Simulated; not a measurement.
**GdOF: F vacancy**

Level of theory: r2SCAN, collinear spin, scalar-relativistic; plane waves to 500 eV (PAW set soft_2), k-mesh 2×2×2.

The relaxed host crystal (Kohn–Sham gap 4.72 eV):

```
F Gd O
1.0
     1.93056    1.11461    6.42231
    -1.93056    1.11461    6.42231
     0.00000   -2.22922    6.42231
F Gd O
2 2 2
Direct
  0.36989 0.36989 0.36989
  0.63011 0.63011 0.63011
  0.24148 0.24148 0.24148
  0.75852 0.75852 0.75852
  0.12184 0.12184 0.12184
  0.87816 0.87816 0.87816
```

Supercell of 24 atoms, rows of the matrix [[2,0,-2],[2,-2,0],[1,-1,-1]] times the cell vectors; F vacancy at (0.370, 0.370, 0.370) in fractions of the cell above. Atoms are relaxed at the host's cell. The cell loses 1 of its 8 F, so this is a heavily defective crystal.

How does the lattice relax around the defect, and where do the electrons go?

Distances from the empty F site (Å), by shell of the perfect crystal:

```csv
shell,perfect crystal,"relaxed, charge 0"
4 Gd,2.47,2.48 (2.47 to 2.49)
3 F,2.64,2.57
3 O,2.77,2.76
```

```tsv
charge	moment of the cell (μB)	gap of the cell on the mesh (eV)	carriers
0	55.00	0.87	none in the bands
```

On this mesh the host's own supercell has a gap of 4.78 eV.


Formation energy of the neutral defect: 6.71 eV, taking atoms from and to the elements' standard states (no corrections for gases), so it belongs to those chemical potentials alone.

Caveats: Gd without a U keeps its half-filled shell, but its 4f levels lie too near the Fermi level; open f or d shells may hold a state above the lowest; semilocal functionals make gaps too small, which shifts levels too; small supercell, so energies and levels can be off by tenths of an eV; the atoms kept the symmetry of the start, so a distorted state could lie lower.

Run times: 4 of the runs behind this (inputs of 6 to 24 atoms) took 13 s to 2.2 min of wall time each, on 8 threads of Arm Neoverse V1. Among them: r2SCAN single point (24 atoms), 29 s; r2SCAN cell relaxation (6 atoms), 48 s; r2SCAN relaxation (23 atoms), 2.2 min. Launch command: `dft run input.yaml --threads 8 --pin off --max-ram 14336MiB --backend cpu --events-out ev --progress --plain --runs-dir out`. This isn't a like-for-like benchmark. The machines were shared with other jobs. The program was a development build.
